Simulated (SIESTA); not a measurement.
Wanted: the native input for a SIESTA 5.4.2 run.

```
Task                : single point
Functional          : PBE
Potentials or basis : PseudoDojo 0.4 standard (PBE files)
Basis               : DZP (energy shift 0.003 Ry; two zetas on semicore shells)
Grid cutoff         : 800 Ry
Energy shift        : 0.003 Ry
k mesh              : 9 × 9 × 2
Occupations         : fermi-dirac, width 0.05 eV
Spin                : no spin polarisation
```

Slab: WSeS, a slab with vacuum.

```
W Se S
1.0
     3.24783    0.00000    0.00000
    -1.62392    2.81270    0.00000
     0.00000    0.00000   22.77338
W Se S
2 2 2
Cartesian
  0.0074 1.8700 10.2606
  0.0207 -0.0011 3.5033
  -0.0244 -0.0516 8.6315
  -0.0253 0.0041 11.9392
  -0.0111 1.9440 4.9197
  -0.0177 1.8330 1.8997
```

The cell isn't the ideal one: atoms moved at random, drawn with an rms of 0.05 Å.

These files were run (other wordings do the same):

WSeS.fdf

```
SystemName                      WSeS
SystemLabel                     WSeS
NumberOfSpecies                 3
NumberOfAtoms                   6
%block ChemicalSpeciesLabel
  1  74 W
  2  34 Se
  3  16 S
%endblock ChemicalSpeciesLabel

LatticeConstant                 1.0 Ang
%block LatticeVectors
     3.2478306547     0.0000000000     0.0000000000
    -1.6239153274     2.8127038542     0.0000000000
     0.0000000000     0.0000000000    22.7733826700
%endblock LatticeVectors
AtomicCoordinatesFormat         Fractional
%block AtomicCoordinatesAndAtomicSpecies
     0.3346940000     0.6648460000     0.4505540000  1  W
     0.0061970000    -0.0003800000     0.1538320000  1  W
    -0.0166880000    -0.0183310000     0.3790180000  2  Se
    -0.0070610000     0.0014410000     0.5242630000  2  Se
     0.3421360000     0.6911340000     0.2160270000  3  S
     0.3203780000     0.6516710000     0.0834170000  3  S
%endblock AtomicCoordinatesAndAtomicSpecies

%block kgrid.MonkhorstPack
    9   0   0  0.0
    0   9   0  0.0
    0   0   2  0.0
%endblock kgrid.MonkhorstPack
XC.Functional                   GGA
XC.Authors                      PBE
PAO.BasisSize                   DZP
PAO.EnergyShift                 0.003 Ry
Mesh.Cutoff                     800 Ry
OccupationFunction              FD
ElectronicTemperature           0.05 eV
MaxSCFIterations                120
SCF.MustConverge                false
SCF.Mixer.Method                Pulay
SCF.Mixer.Weight                0.25
SCF.Mixer.History               8
SCF.DM.Tolerance                5.0e-05
SCF.H.Tolerance                 1.0e-03 eV
WriteForces                     true
Charge.Mulliken                 end
%block PAO.Basis
  W 5
  n=5 0 2
    3.045 0.000
  n=6 0 2
    7.641 0.000
  n=5 1 2
    3.655 0.000
  n=6 1 1
    7.641
  n=5 2 2
    6.655 0.000
  Se 4
  n=4 0 2
    5.139 0.000
  n=4 1 2
    6.735 0.000
  n=3 2 2
    2.657 0.000
  n=4 2 1
    6.735
%endblock PAO.Basis
```

Potentials or basis: PseudoDojo 0.4 standard (PBE files), DZP (energy shift 0.003 Ry; two zetas on semicore shells).

Run with:

```bash
$ siesta WSeS.fdf > WSeS.out 2>&1
```

Results of the run:

| Item | Value |
| --- | --- |
| Largest force | 3.324 eV/Å |
| Band gap on the k mesh | 0.62 eV, indirect (least direct gap 0.71 eV) |

Caveat: spin-orbit coupling is left out, which moves the levels of the heavy elements; the basis of atomic orbitals isn't converged, which shifts pressures, moduli and gaps.

Wall time 3.2 min on 1 thread of Intel(R) Xeon(R) Platinum 8488C (Sapphire Rapids) (shared host), peak memory 0.57 GiB.
